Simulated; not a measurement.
# YAs: electron density at the nuclei under pressure

```
CELL_PARAMETERS angstrom
0.00000 2.89300 2.89300
2.89300 0.00000 2.89300
2.89300 2.89300 0.00000
ATOMIC_POSITIONS crystal
Y 0.00000 0.00000 0.00000
As 0.50000 0.50000 0.50000
```

Atom numbers follow the list: Y1, As2.

The cell is COD entry 9008767, as deposited and not checked against the literature; nothing was relaxed.

Level of theory: DFT, PBEsol, all-electron PAW with datasets made for the crystal, scalar-relativistic.

Sampling and basis: a Γ-centred 12×12×12 k mesh, Fermi–Dirac smearing of 0.05 eV, cutoff 300 eV (chosen by the program for this cell), no spin polarisation.

The contact density is the mean electron density over the nuclear volume; its changes follow the s electrons' response to bonding and compression. Changes below are taken from the unscaled cell, where it is 443211 e/Å³ at Y1, 235116 e/Å³ at As2.

Volumes at which the program chose other datasets or cutoffs are left out.

| V/V(cell) | P (GPa) | Δρ(0) Y1 (e/Å³) | Δρ(0) As2 (e/Å³) |
| --- | --- | --- | --- |
| 0.9400 | 3.8 | 0.14 | -0.15 |
| 0.9600 | 1.8 | 0.09 | -0.13 |
| 0.9800 | 0.0 | 0.04 | ? |
| 0.9900 | -0.8 | 0.02 | ? |
| 1.0000 | -1.6 | 0.00 | 0.00 |
| 1.0100 | -2.3 | -0.02 | 0.05 |
| 1.0200 | -3.0 | -0.03 | ? |

Task: Fill in "Δρ(0) As2 (e/Å³)" for the row "0.9900".

Result: -0.05.

Task: What belongs in the row "0.9800", column "Δρ(0) As2 (e/Å³)"?

Result: -0.09.

Task: What belongs in the row "1.0200", column "Δρ(0) As2 (e/Å³)"?

Result: 0.11.

The datasets are made afresh for each cell, so very small changes are uncertain.

Time and hardware: 7 timed runs behind this (inputs of 2 atoms) took 6.3 to 20 s of wall time each (median 11 s), on one thread of Arm Neoverse V1 or Intel Xeon 6975P-C (Granite Rapids). Launch command: `dft run input.yaml --threads 1 --pin off --max-ram 3072MiB --backend cpu --events-out ev --progress --plain --runs-dir out`. The hosts were shared, and the program was a development build.
